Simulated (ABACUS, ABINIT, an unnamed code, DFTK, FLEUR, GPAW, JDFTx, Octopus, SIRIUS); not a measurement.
## One calculation of Li2S, 9 ways

```
S Li
1.0
     0.00000    2.84450    2.84450
     2.84450    0.00000    2.84450
     2.84450    2.84450    0.00000
S Li
1 2
Direct
  0.00031 0.99598 0.01572
  0.73735 0.74867 0.74925
  0.24848 0.25826 0.24479
```

Atoms were shifted at random by some hundredths of an Å from the given cell, which wasn't relaxed again for these runs.

Alike in all runs: task single point; functional PBEsol; k mesh 8 × 8 × 8; occupations fermi-dirac, width 0.05 eV; no spin polarisation; no spin-orbit coupling. Pressure is positive in compression and, in plane waves, holds the error of the finite cutoff.

| program and potentials | plane-wave cutoff (eV) | notes | band gap (eV) | pressure (GPa) | largest force (eV/Å) | energy over the undisturbed cell (meV/atom) |
| --- | --- | --- | --- | --- | --- | --- |
| SIRIUS, PseudoDojo 0.4.1 PBEsol standard (scalar relativistic) | 1030 | 4 valence electrons an atom on average | 3.17 | -0.60 | 0.284 | 5.01 |
| ABACUS, PseudoDojo NC SR 0.4.1 PBEsol standard, plane waves | 1007 | 4 valence electrons an atom on average | 3.17 | -0.61 | 0.284 | 5.01 |
| JDFTx, PseudoDojo-SR-PBEsol-0.4.1-standard with smoothed tails | 1007 | 4 valence electrons an atom on average | 3.17 | -0.61 | 0.284 | 5.01 |
| DFTK, PseudoDojo SR PBEsol 0.4.1 standard (PBEsol) | 1007 | 4 valence electrons an atom on average | 3.17 | -0.61 | 0.284 | 5.01 |
| FLEUR, all-electron, FLAPW | - | - | 3.17 | - | 0.282 | 5.00 |
| GPAW, PAW data sets generated for this functional | 800 | 2.67 valence electrons an atom on average | 3.16 | -0.42 | 0.288 | 5.08 |
| ABINIT, PseudoDojo NC SR PBEsol v0.4.1 standard | 1007 | 4 valence electrons an atom on average | 3.17 | -0.61 | 0.284 | 5.01 |
| Octopus, pseudodojo_pbesol (PseudoDojo 0.4, PBEsol) | - | 4 valence electrons an atom on average | ? | - | ? | ? |
| unnamed code, all-electron LAPW, scalar-relativistic | - | - | 3.17 | -0.61 | 0.282 | - |

Task: Estimate from the other rows what the run with Octopus, pseudodojo_pbesol (PseudoDojo 0.4, PBEsol) gave.

Result: Band gap 3.17 eV; largest force 0.285 eV/Å; energy over the undisturbed cell 5.08 meV/atom. The other rows, which needn't bracket it: band gap 3.16 to 3.17; pressure -0.61 to -0.42; largest force 0.282 to 0.288; energy over the undisturbed cell 5.00 to 5.08.

Time and hardware: 9 timed runs behind this (inputs of 3 atoms), on 1 to 4 threads or MPI ranks of various AMD EPYC, Arm Neoverse and Intel Xeon processors. Among them: PBEsol single point in the unnamed code, 6.6 s on 2 threads. Time covers all that its run computed. The hosts were shared, and the unnamed code was a development build.
